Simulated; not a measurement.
**SiO2: the band gap up the ladder of functionals**

One table from this session's results is given with a row withheld; the runs are named, their logs left out.

The runs shown are made with an electronic-structure code. PAW datasets, plane waves. Calculated at 0 K for a non-magnetic cell.

## The system as given

The cell was relaxed beforehand with r2SCAN.

It is orthorhombic, Ama2 (No. 40); conventional cell a = 8.296 Å, b = 8.790 Å, c = 4.977 Å, 15.12 Å³ an atom. Around Si lie 4 O at 1.61 Å; around O lie 2 Si at 1.61 Å.

As a file:

```cif
data_structure
_symmetry_space_group_name_H-M 'Ama2'
_symmetry_Int_Tables_number 40
_cell_length_a 8.2956
_cell_length_b 8.7897
_cell_length_c 4.9771
_cell_angle_alpha 90.000
_cell_angle_beta 90.000
_cell_angle_gamma 90.000
_cell_volume 362.91
loop_
_atom_site_label
_atom_site_type_symbol
_atom_site_symmetry_multiplicity
_atom_site_Wyckoff_symbol
_atom_site_fract_x
_atom_site_fract_y
_atom_site_fract_z
_atom_site_occupancy
Si1 Si 8 c 0.93730 0.33547 0.99549 1
O1 O 4 a 0.00000 0.00000 0.39667 1
O2 O 8 c 0.54184 0.21586 0.75277 1
O3 O 4 b 0.25000 0.15712 0.57979 1
```

Set-up of the first run:

Input file input.yaml:

```yaml
crystal:
  lattice:
    - [8.2955654255, 0.0, 0.0]
    - [0.0, 4.3948674317, 2.4885664867]
    - [0.0, -4.3948674317, 2.4885664867]
  atoms:
    - { symbol: Si, position: [0.9373017492, 0.6690331586, 0.3399820783] }
    - { symbol: Si, position: [0.4373017492, 0.3399820783, 0.6690331586] }
    - { symbol: Si, position: [0.5626982508, 0.6690331586, 0.3399820783] }
    - { symbol: Si, position: [0.0626982508, 0.3399820783, 0.6690331586] }
    - { symbol: O, position: [0.0, 0.6033265531, 0.6033265531] }
    - { symbol: O, position: [0.5418413099, 0.031371135, 0.4630826911] }
    - { symbol: O, position: [0.25, 0.2630872547, 0.5773265033] }
    - { symbol: O, position: [0.4581586901, 0.4630826911, 0.031371135] }
    - { symbol: O, position: [0.75, 0.5773265033, 0.2630872547] }
    - { symbol: O, position: [0.0418413099, 0.4630826911, 0.031371135] }
    - { symbol: O, position: [0.5, 0.6033265531, 0.6033265531] }
    - { symbol: O, position: [0.9581586901, 0.031371135, 0.4630826911] }
kpoints:
  mp_grid: { grid: [4, 6, 6] }
  band_path:
    path:
      - [[0.0, 0.0, 0.0], [0.0, -0.5, 0.5], [0.0, -0.6698419864098, 0.3301580135902]]
      - [[0.0, -0.3301580135902, -0.3301580135902], [0.0, 0.0, 0.0], [0.5, 0.0, 0.0], [0.5, -0.3301580135902, -0.3301580135902]]
      - [[0.5, -0.6698419864098, 0.3301580135902], [0.5, -0.5, 0.5], [0.0, -0.5, 0.5]]
      - [[0.0, 0.0, 0.0], [0.0, -0.5, 3.474159435326e-17], [0.5, -0.5, 3.474159435326e-17], [0.5, 0.0, 0.0], [0.5, -0.5, 0.5]]
    npoints: 10
hamiltonian:
  xc: pbe
scf:
  occupations: { method: fermi_dirac, width: 0.02 }
  n_extra_bands: 7
output:
  forces: true
  stress: true
  eigenvalues: true
```

Among the steps run: PBE bands along the symmetry lines; r2SCAN at the same geometry; Single point with HSE06; PBE0.

One table of the session follows, with a row left open; its other results are not shown here.

```
 level  gap (eV)
   PBE      5.79
r2SCAN      6.41
 HSE06      7.56
  PBE0         ?
```

Q: Estimate the row for PBE0 from the others.

The run gave: gap (eV): 8.32. In the column «gap (eV)» it is the highest.

Meshes: PBE 4×6×6, r2SCAN 4×6×6, HSE06 2×4×4, PBE0 2×4×4

The gap runs from 5.79 eV (PBE) to 8.32 eV (PBE0). PBE reaches 77 % of the HSE06 value, and r2SCAN 85 %. PBE0 lies 0.77 eV above HSE06, which differs from it by screening the long-range exchange.

To keep in mind: Warnings in the runs' records: stress exchange threshold loose, stress scf threshold loose.

Wall-clock times with 12 atoms in the input: PBE band structure, 2.6 s; r2SCAN single point, 3 s; HSE06 single point, 28 s; PBE0 single point, 32 s. They ran on one NVIDIA H100 GPU, with 2 threads of AMD EPYC 7R13 (Zen 3). Each time covers all that its run computed. The hosts were shared, so the times are rough. The program was a development build.
